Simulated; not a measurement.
The system is SrC2.

```
CELL_PARAMETERS angstrom
-2.05715 2.05715 3.38300
2.05715 -2.05715 3.38300
2.05715 2.05715 -3.38300
ATOMIC_POSITIONS crystal
Sr 0.00000 0.00000 0.00000
C 0.58800 0.58800 0.00000
C 0.41200 0.41200 0.00000
```

Base run:

* Program: an electronic-structure code
* Functional: r2SCAN
* Potentials or basis: all-electron LAPW, scalar-relativistic
* Cutoff: 685 eV
* Density cutoff: 2741 eV
* Basis error allowed: 0.002 eV/atom
* k mesh: 9 × 9 × 9
* Occupations: fermi-dirac, width 0.05 eV
* Spin: no spin polarisation

Its results: band gap on the k mesh 2.31 eV, indirect (least direct gap 3.07 eV); pressure 5.9 GPa; largest force 5.927 eV/Å.

Task: The run is repeated on the same cell with these changes: functional from r2SCAN to LDA. What comes out?

Result: Band gap on the k mesh 1.82 eV, indirect (least direct gap 2.58 eV); pressure 2.5 GPa; largest force 5.996 eV/Å.

r2SCAN gives the wider gap, since meta-GGAs in the generalised Kohn-Sham scheme recover part of the derivative discontinuity.

Caveats: forces of over 1 eV/Å show positions far from the minimum, so gaps and moduli don't describe the material at rest.

A k mesh can miss the band edges.

Not every run made on this cell is shown here.

Wall-clock times with 3 atoms in the input: LDA band structure, 65 s; r2SCAN band structure, 69 s. They ran on 2 threads of Arm Neoverse V1. Launch command: `dft run input.yaml --threads 2 --pin off --max-ram 6144MiB --backend cpu --events-out ev --progress --plain --runs-dir out`. This isn't a like-for-like benchmark. The hosts were shared, so the times are rough. The program was a development build.
